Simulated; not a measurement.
PtS:

```
CELL_PARAMETERS angstrom
3.49446 0.00000 0.00000
0.00000 3.49446 0.00000
0.00000 0.00000 6.11629
ATOMIC_POSITIONS crystal
Pt 0.00000 0.50000 0.00000
Pt 0.50000 0.00000 0.50000
S 0.00000 0.00000 0.25000
S 0.00000 0.00000 0.75000
```

The cell comes from a database or a generator and needn't be the stable form of this composition.

```yaml
Program: an electronic-structure code
Task: relaxation of cell and atoms
Functional: LDA
Potentials_or_basis: built-in PAW
Cutoff: "420 eV (not typed: the program's choice for these potentials)"
k_mesh: 8 × 8 × 5
Occupations: fermi-dirac, width 0.05 eV
Spin: no spin polarisation
```

At the start: volume 18.67 Å³/atom.

Question: Where does the relaxation end?

Answer: It ends after 5 steps and the volume is 17.95 Å³/atom (-3.9 %); space group P4_2/mmc (No. 131, to 0.05 Å).

The path:
```csv
step,energy change (eV),largest force (eV/Å),volume (Å³)
1,0.0000,0.0000,74.69
2,-0.0549,0.0000,71.43
3,-0.0557,0.0000,71.84
4,-0.0558,0.0000,71.81
5,-0.0551,0.0000,71.81
```

Final structure:
```yaml
crystal:
  lattice:
    - [3.44631, 0.00000, 0.00000]
    - [0.00000, 3.44631, 0.00000]
    - [0.00000, 0.00000, 6.04593]
  atoms:
    - { symbol: Pt, position: [0.00000, 0.50000, 0.00000] }
    - { symbol: Pt, position: [0.50000, 0.00000, 0.50000] }
    - { symbol: S, position: [0.00000, 0.00000, 0.25000] }
    - { symbol: S, position: [0.00000, 0.00000, 0.75000] }
```

Caveat: the plane-wave basis is chosen anew once the cell has moved, so the energies of steps on either side of that aren't comparable; the PAW data sets come from PBE, with cores solved anew for the run's functional, which leaves a small shift of forces and pressure.

Timing: a run of the LDA cell relaxation behind this (4 atoms in its input) needed 17 s of wall time on one thread of Intel Xeon at 2.3 GHz, with a peak memory of 0.4 GiB. Command: `dft run input.yaml --threads 1 --pin off --max-ram 3584MiB --backend cpu --events-out ev --progress --plain --runs-dir out`. The host was shared with other jobs. The program was a development build.
